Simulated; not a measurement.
# ScCd (Pm-3m): equation of state

How stiff is ScCd in PBE, and what volume does it want? The cell is scaled to several volumes.

Everything below comes from runs of the program. Logs are shortened: lines on timing, memory, paths and dates and some standing lists are left out, and cuts for length are marked.

### 1 The crystal as given

Symmetry: Pm-3m, No. 221, cubic system. Conventional cell: a = 3.526 Å, b = 3.526 Å, c = 3.526 Å, α = 90.00°, β = 90.00°, γ = 90.00°. Cd (site symmetry m-3m) has 8 Sc at 3.05 Å as nearest neighbours. Sc (site symmetry m-3m) has 8 Cd at 3.05 Å as nearest neighbours.

The cell comes from a database or a generator and needn't be the stable form of this composition.

### 2 Equation of state, PBE

Potentials or basis: all-electron LAPW, scalar-relativistic.

This step only gathers the single runs of the series.

What came out:

* Equilibrium volume: 22.23 Å³/atom
* Bulk modulus: 67 GPa
* Pressure derivative of the bulk modulus: 4.5

Energy against volume, from the lowest point:
```csv
volume (Å³/atom),energy (meV/atom)
20.608,28.30
21.047,14.44
21.485,5.42
21.924,0.76
22.362,0.00
22.801,2.75
23.239,8.63
```

Time and hardware: the PBE equation of state behind this (2 atoms in its input) took 39 s of wall time on one thread of Intel Xeon Platinum 8488C (Sapphire Rapids). The host was shared, so the time is rough. The program was a development build.
